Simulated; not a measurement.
A sound run on Gd (R-3m), volume scaled by 0.72 (DFT, PBE, PAW with the program's default frozen-core files, scalar-relativistic):

```yaml
crystal:
  lattice:
    - [1.6355838399, 0.9443047703, 7.9790432505]
    - [-1.6355838399, 0.9443047703, 7.9790432505]
    - [0.0, -1.8886095406, 7.9790432505]
  atoms:
    - { symbol: Gd, position: [0.0, 0.0, 0.0], spin: 7.0 }
    - { symbol: Gd, position: [0.2229111, 0.2229111, 0.2229111], spin: 7.0 }
    - { symbol: Gd, position: [0.7770889, 0.7770889, 0.7770889], spin: 7.0 }
magnetization:
  spin_polarized: true
kpoints:
  mp_grid: { grid: [11, 11, 11] }
scf:
  occupations: { method: fermi_dirac, width: 0.1 }
hamiltonian:
  xc: pbe
  pseudopotentials: { kind: paw }
output:
  forces: true
  stress: true
  eigenvalues: true
  populations: true
```

It converged in 10 iterations. Site moments (μB): Gd1 7.04, Gd2 7.06, Gd3 7.06. Cell moment 21.56 μB. Pressure 15.44 GPa.

The input is then changed, output keys apart:

```diff
-  mp_grid: { grid: [11, 11, 11] }
+  mp_grid: { grid: [4, 4, 4] }
```

Task: What does the program do with it?

Result: The calculation finished and met its thresholds. Free energy -27995.5004 eV against -27995.6630 eV, cell moment 21.95 μB, pressure 16.46 GPa. These settings were drawn wide on purpose, so the numbers show their effect and aren't offered as converged values.
```
basis.fft_grid_basis auto: the FFT boxes are laid along the combinations [[1, -1, 0], [0, 1, 0], [0, -1, 1]] of the cell's own vectors, 3.271, 8.200 and 3.271 Å long. The dense box has 24×60×24 points. Along the cell's own vectors, as sized, it would have 60×60×60, 6.25 times as many. Of the 12 symmetry operations that the crystal satisfies within crystal.symmetry.tolerance (time reversal apart; o …
Gd: projections on atomic orbitals take those of the free atom [Kr 4d10] 4f7 5s2 5p6 5d1 6s2, of charge +0.00 (hamiltonian.pseudopotentials.projection_atoms); the dataset's partial waves leave at most 2.5e-4 of an orbital's norm unspanned inside its sphere
Engine: dft
Pseudopotentials: kind: paw
Pseudopotential: Gd, paw, valence charge 18, recommended cutoff 420 eV (normal), Gd.paw
Functional definition: PBE
  parameter kappa = 0.804
  parameter beta = 0.06672455060314922
  exchange = pbe_x(kappa = kappa, mu = beta*pi^2/3)
  correlation = pbe_c(beta = beta)
Crystal: 3 atoms, lattice volume = 73.941 Å³
Basis set: ecut = 420 eV, 1473 PW (Γ), FFT grids on a1−a2, a2, −a2+a3, exchange–correlation on 48×120×48 points (8 copies of the dense FFT grid, shifted against one another)
Bands: 45, of which v1, the nominal top of the filled ones, is band 27 counted from 1 (26 counted from 0)
Symmetry: 12 space group operations
Space group: R-3m (ITA 166), of the structure as read, at distance tolerance 4.2e-5 Å
[...]
        0.000000      16.954871      -0.000000
       -0.000000      -0.000000      15.470609
  P = ⅓ Tr σ = 16.4601 GPa (164.601 kbar)
--- Band table (eV; the first three rows and the last of 26) ---
  k-point 0 ↑: bands = ["-27.8133", "-27.6672", "-27.6283", "-5.7472", "-5.7343", "-4.6075", "-4.6075", "-4.6013", "-4.6013", "-4.4355", "-4.4355", "-4.4083", "11.7486", "12.6437", "12.6642", "12.6700", "12.7554", "12.7748", "12.7748", "12.8085", "12.8085", "12.8131", "12.8326", "12.8326", "12.8840", "12.8950", "12.8950", "12.9787", "12.9787", "12.9981", "12.9981", "13.0086", "13.0130", "13.0462", …
  k-point 1 ↑: bands = ["-27.7156", "-27.6129", "-27.5695", "-5.7420", "-5.6687", "-5.2449", "-5.1265", "-4.9552", "-4.7957", "-4.7697", "-4.5373", "-4.5304", "12.6928", "12.7261", "12.7325", "12.7680", "12.7775", "12.7862", "12.8035", "12.8056", "12.8156", "12.8573", "12.8609", "12.8842", "12.8906", "12.8974", "12.9117", "12.9148", "12.9194", "12.9250", "12.9555", "12.9779", "13.0173", "13.5397", …
  k-point 2 ↑: bands = ["-27.6016", "-27.5590", "-27.5229", "-6.0943", "-5.9565", "-5.8628", "-5.1697", "-4.9744", "-4.9490", "-4.9478", "-4.7351", "-4.6482", "12.6667", "12.7295", "12.7600", "12.7685", "12.7825", "12.7999", "12.8126", "12.8257", "12.8491", "12.8572", "12.8677", "12.8918", "12.9026", "12.9186", "12.9324", "12.9383", "12.9508", "12.9661", "12.9761", "12.9921", "13.0253", "14.0029", …
  k-point 12 ↓: bands = ["-24.6911", "-24.6779", "-24.4740", "-4.0475", "-2.6262", "-2.5403", "-2.2861", "-2.2861", "-2.1107", "-2.1107", "-2.0770", "-2.0770", "13.6666", "13.6880", "14.9816", "17.3405", "17.5063", "17.5600", "17.6960", "17.8205", "17.8798", "17.8798", "17.8982", "17.8982", "17.9581", "17.9581", "17.9999", "18.0919", "18.0919", "18.1258", "18.1258", "18.3147", "18.3147", "18.3443" …
--- Löwdin populations: 3 sites ---
  site symbol       q [e]    m [muB]
     0     Gd     17.9963     7.3346
     1     Gd     17.9729     7.3137
     2     Gd     17.9729     7.3137
  spilling = 0.001071 (of n_electrons = 54.000000)
```

Timing: of two timed runs behind this (inputs of 3 atoms), the shorter took 4.2 s of wall time and the longer 35 s, on 2 threads of Intel Xeon Platinum 8488C (Sapphire Rapids). Launch command: `dft run input.yaml --threads 2 --pin off --max-ram 6144MiB --backend cpu --events-out ev --progress --plain --runs-dir out`. The hosts were shared, and the program was a development build.
